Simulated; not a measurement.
# Compressing CaC2

Method: DFT PBE, scalar-relativistic, plane waves, PAW. Run with 420 eV cutoff, 10×10×10 k-mesh, Gaussian smearing of 0.02 eV, no spin polarisation.

Reference structure (relaxed):

```xyz
3
Lattice="-1.8936 2.4435 2.6779 1.8936 -2.4435 2.6779 1.8936 2.4435 -2.6779" Properties=species:S:1:pos:R:3 pbc="T T T"
Ca    0.0000    0.0000    0.0000
C     1.8936    1.8150    0.0000
C     0.0000    0.6285    2.6779
```

Cell and atoms are relaxed at each pressure within the symmetry of the start, at zero temperature, so transitions that lower the symmetry aren't seen. The k-mesh given is that at zero pressure and may differ at others. a, b and c are the lengths of the cell vectors above. Gaps are Kohn–Sham gaps over the whole zone.

```tsv
P (GPa)	V (Å³/atom)	V/V0	a (Å)	b (Å)	c (Å)
-2	17.14	1.038	4.140	4.140	4.140
0	16.52	1.000	4.090	4.090	4.090
2	15.99	0.968	4.046	4.046	4.046
5	15.32	0.927	3.990	3.990	3.990
10	14.46	0.876	3.916	3.916	3.916
20	13.23	0.801	3.807	3.807	3.807
40	11.67	0.706	3.666	3.666	3.666
```

(1) What bulk modulus and pressure derivative fit these points?

(2) What does pressure do to the gap?

## Answers

(1) A third-order Birch–Murnaghan fit gives B0 = 58 GPa and B0' = 4.0.

(2) The gaps are 2.48 eV at -2 GPa, 2.38 eV at 0 GPa, 2.28 eV at 2 GPa, 2.14 eV at 5 GPa, 1.93 eV at 10 GPa, 1.57 eV at 20 GPa, 0.92 eV at 40 GPa.

Cost: 14 of the runs behind this (inputs of 3 atoms) needed 6.7 to 35 s of wall time each (median 15 s), on one thread (processor not recorded). For example: PBE cell relaxation, 25 s. The program was a development build.
